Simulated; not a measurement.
Crystal: ZrSiS.

```
CELL_PARAMETERS angstrom
3.54400 0.00000 0.00000
0.00000 3.54400 0.00000
0.00000 0.00000 8.05500
ATOMIC_POSITIONS crystal
Zr 0.50000 0.00000 0.72750
Zr 0.00000 0.50000 0.27250
S 0.50000 0.00000 0.37800
S 0.00000 0.50000 0.62200
Si 0.50000 0.50000 0.00000
Si 0.00000 0.00000 0.00000
```

| Quantity | Value |
| --- | --- |
| Program | unnamed code |
| Task | relaxation of cell and atoms |
| Functional | LDA |
| Potentials or basis | built-in PAW |
| Cutoff | 420 eV (not typed: the program's choice for these potentials) |
| k mesh | 8 × 8 × 4 |
| Occupations | fermi-dirac, width 0.05 eV |
| Spin | no spin polarisation |

At the start: volume 16.86 Å³/atom.

Problem. How do energy, volume and symmetry change on relaxing?

Solution. It ends after 5 steps and the volume is 16.26 Å³/atom (-3.5 %); space group P4/nmm (No. 129, to 0.05 Å).

The path:
```
step  energy change (eV)  largest force (eV/Å)  volume (Å³)
   1              0.0000                0.2429       101.17
   2             -0.0623                0.0589        97.86
   3             -0.0630                0.0435        97.50
   4             -0.0633                0.0043        97.58
   5             -0.0626                0.0043        97.58
```

Final structure:
```
Zr S Si
1.0
     3.49674    0.00000    0.00000
     0.00000    3.49674    0.00000
     0.00000    0.00000    7.98076
Zr S Si
2 2 2
Direct
  0.50000 0.00000 0.72881
  0.00000 0.50000 0.27119
  0.50000 0.00000 0.37985
  0.00000 0.50000 0.62015
  0.50000 0.50000 0.00000
  0.00000 0.00000 0.00000
```

Caveat: the plane-wave basis is chosen anew once the cell has moved, so the energies of steps on either side of that aren't comparable; the PAW data sets come from PBE, with cores solved anew for the run's functional, which leaves a small shift of forces and pressure.

Timing: the LDA cell relaxation behind this (6 atoms in its input) took 12 s of wall time on 2 threads of Intel Xeon 6975P-C (Granite Rapids), with a peak memory of 0.48 GiB. Command: `dft run input.yaml --threads 2 --pin off --max-ram 5632MiB --backend cpu --events-out ev --progress --plain --runs-dir out`. The host was shared, so the time is rough. The program was a development build.
